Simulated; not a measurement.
## Two states of CaMnBi2

```yaml
crystal:
  lattice:
    - [4.56308, 0.00000, 11.23531]
    - [0.00000, 4.56308, 0.00000]
    - [4.56308, 0.00000, -11.23531]
  atoms:
    - { symbol: Ca, position: [0.36200, 0.50000, 0.63800] }
    - { symbol: Ca, position: [0.86200, 0.50000, 0.13800] }
    - { symbol: Ca, position: [0.38800, 0.00000, 0.11200] }
    - { symbol: Ca, position: [0.88800, 0.00000, 0.61200] }
    - { symbol: Mn, position: [0.00000, 0.00000, 0.00000] }
    - { symbol: Mn, position: [0.50000, 0.00000, 0.50000] }
    - { symbol: Mn, position: [0.25000, 0.50000, 0.25000] }
    - { symbol: Mn, position: [0.75000, 0.50000, 0.75000] }
    - { symbol: Bi, position: [0.25000, 0.00000, 0.75000] }
    - { symbol: Bi, position: [0.75000, 0.00000, 0.25000] }
    - { symbol: Bi, position: [0.00000, 0.50000, 0.50000] }
    - { symbol: Bi, position: [0.50000, 0.50000, 0.00000] }
    - { symbol: Bi, position: [0.08075, 0.50000, 0.91925] }
    - { symbol: Bi, position: [0.58075, 0.50000, 0.41925] }
    - { symbol: Bi, position: [0.16925, 0.00000, 0.33075] }
    - { symbol: Bi, position: [0.66925, 0.00000, 0.83075] }
```

The numbers come from plane-wave PAW DFT: PBE, 420 eV, 3×4×3 Γ-centred k points, gaussian occupations (width 0.0271 eV). Nothing was relaxed.

State A: Mn5 up, Mn6 up, Mn7 down, Mn8 down (collinear spin). State B: Mn5 up, Mn6 down, Mn7 up, Mn8 down (collinear spin).

Q: Which state is lower, and how do they differ?

A: State A is lower by 27.4 meV an atom at zero smearing.

```
state  free energy (meV/atom)  largest moment in a small sphere (μB)  net moment (μB/cell)  gap on mesh (eV)  pressure (GPa)  largest force (eV/Å)
    A                     0.0                                   4.03                  0.00             metal            -1.6                  0.40
    B                    27.4                                   4.04                  0.00             metal            -1.4                  0.26
```

Origin: a database entry at a rescaled volume. Caveats: the k mesh is coarse if the cell is a metal.

Run times: of two timed runs behind this (inputs of 16 atoms), the shorter took 1.9 min of wall time and the longer 2.9 min, on 2 threads (processor not recorded). The program was a development build.
